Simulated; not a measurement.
## Rb3MgH5 — ⁸⁵Rb NMR of the central transition

Cell: a computed structure from the Materials Project (it need not be an observed phase), taken as it stands.

```cif
data_Rb3MgH5
_symmetry_space_group_name_H-M 'I4/mcm'
_symmetry_Int_Tables_number 140
_cell_length_a 8.0247
_cell_length_b 8.0247
_cell_length_c 12.3238
_cell_angle_alpha 90.000
_cell_angle_beta 90.000
_cell_angle_gamma 90.000
loop_
_atom_site_label
_atom_site_type_symbol
_atom_site_symmetry_multiplicity
_atom_site_Wyckoff_symbol
_atom_site_fract_x
_atom_site_fract_y
_atom_site_fract_z
Rb1 Rb 8 h 0.6856 0.1856 0.0000
Rb5 Rb 4 a 0.0000 0.0000 0.2500
Mg Mg 4 b 0.5000 0.0000 0.2500
H9 H 16 l 0.6291 0.1291 0.3419
H17 H 4 c 0.0000 0.0000 0.5000
```

One atom of each set is listed; the run and its k-mesh use a cell of 18 atoms with edges of 8.38, 8.38, 8.38 Å.

The numbers come from a DFT calculation (PBE, plane waves and PAW, scalar-relativistic, 420 eV cutoff, Γ-centred 5×5×5 k-points, Fermi–Dirac smearing 0.02 eV).

⁸⁵Rb has I = 5/2 and Q = 276.0 mb (Pyykkö 2018); at 16.4 T its Larmor frequency is ν₀ = 67.7 MHz. Only the quadrupole interaction is simulated: positions count from each site's isotropic chemical shift, and shift anisotropy, dipolar and J coupling are left out.

(1) What does the ⁸⁵Rb spectrum (static powder) show for each site?

## Answers

(1) 

| site | first shell | C_Q (MHz) | η | P_Q (MHz) | δ_QIS (ppm) | breadth (kHz) |
| --- | --- | --- | --- | --- | --- | --- |
| Rb1 | 8 H at 2.87–3.22 Å | -24.8 | 0.44 | 25.6 | -856 | 396 |
| Rb5 | 10 H at 3.08–3.35 Å | -18.3 | 0.00 | 18.3 | -438 | 154 |

δ_QIS = −(ν_Q²/30ν₀²)[I(I+1) − 3/4](1 + η²/3) × 10⁶ ppm with ν_Q = 3|C_Q|/[2I(2I−1)]; it falls as 1/B₀² in ppm, and the breadth as 1/B₀ in kHz.

An axis of threefold or higher order runs through Rb5, so V_zz lies along it and η is zero.

Without spin–orbit coupling (the program notes it for Rb) the gradients can shift by some per cent, and by up to a factor of two, as the program warns.

Time and hardware: the run behind this (18 atoms in its input) needed 26 s on one thread of Arm Neoverse V2. Launch command: `dft run input.yaml --threads 1 --pin off --max-ram 2560MiB --backend cpu --events-out ev --progress --plain --runs-dir out`. The host was shared, and the program was a development build.
